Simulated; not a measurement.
Runs of the program on TaS2. The structure is hexagonal, space group P6_3/mmc (No. 194). Conventional cell: a = 3.339 Å, b = 3.339 Å, c = 12.551 Å, α = 90.00°, β = 90.00°, γ = 120.00°. Ta (site symmetry -6m2) is surrounded by 6 S at 2.47 Å. Around S (site symmetry 3m) lie 3 Ta at 2.47 Å. The cell is a database's computed one.

```tsv
task	level	potentials or basis	spin	k mesh	cutoff (eV)	points for each segment of the path	mesh quality	gap on the mesh (eV)	pressure (GPa)	V0 of scaled cells (Å³/atom)	B0 (GPa)	largest force (eV/Å)
equation of state	LDA	built-in PAW	SOC, no magnetisation	9 × 9 × 3	420	-	not flagged	-	-	(c)	140	-
single point	PBE0	built-in PAW	off	5 × 5 × 2	420	-	coarse	none	(d)	-	-	(b)
band structure	r2SCAN	built-in PAW	off	9 × 9 × 3	500	14	not flagged	none	-0.1	-	-	0.01
equation of state	PBEsol	built-in PAW	SOC, no magnetisation	9 × 9 × 3	420	-	not flagged	-	-	19.74	133	-
band structure	SVWN5	built-in PAW	off	9 × 9 × 3	420	14	not flagged	none	(a)	-	-	0.28
band structure	PBE	SPMS NC	off	9 × 9 × 3	544	14	not flagged	none	1.4	-	-	0.19
```

Alike in all rows: cell as given; smearing fermi-dirac 0.05 eV.

Task: Fill in the values left out.

Result: (a) -5.5; (b) 0.23; (c) 19.33; (d) -1.4.

Caveats: some runs use coarse meshes; this functional lacks dispersion, which binds the layers, so the pressure and a relaxed spacing across them are unreliable (some runs); the PAW data sets come from PBE, with cores solved anew for the run's functional, which leaves a small shift of forces and pressure (some runs); spin-orbit coupling is left out, which moves the levels of the heavy elements (some runs); the cell was scaled at fixed shape and fractional positions, which overstates the stiffness of a crystal with free parameters, most of all of layers and chains (some runs); the thresholds are loose for stress (some runs).

A k mesh can miss the band edges, and rows without SOC leave out spin-orbit coupling on Ta.

A gap of «none» marks a metal or a gap under the smearing width.

Wall-clock times with 6 atoms in the input: SVWN5 band structure, 9.9 s; r2SCAN band structure, 22 s; PBE band structure, 23 s; PBE0 single point, 33 s; LDA equation of state with spin-orbit coupling, 2.5 min; PBEsol equation of state with spin-orbit coupling, 2.5 min. They ran on 2 threads of Arm Neoverse V1. The times give a sense of scale, and aren't a controlled comparison. The hosts were shared, and the program was a development build.
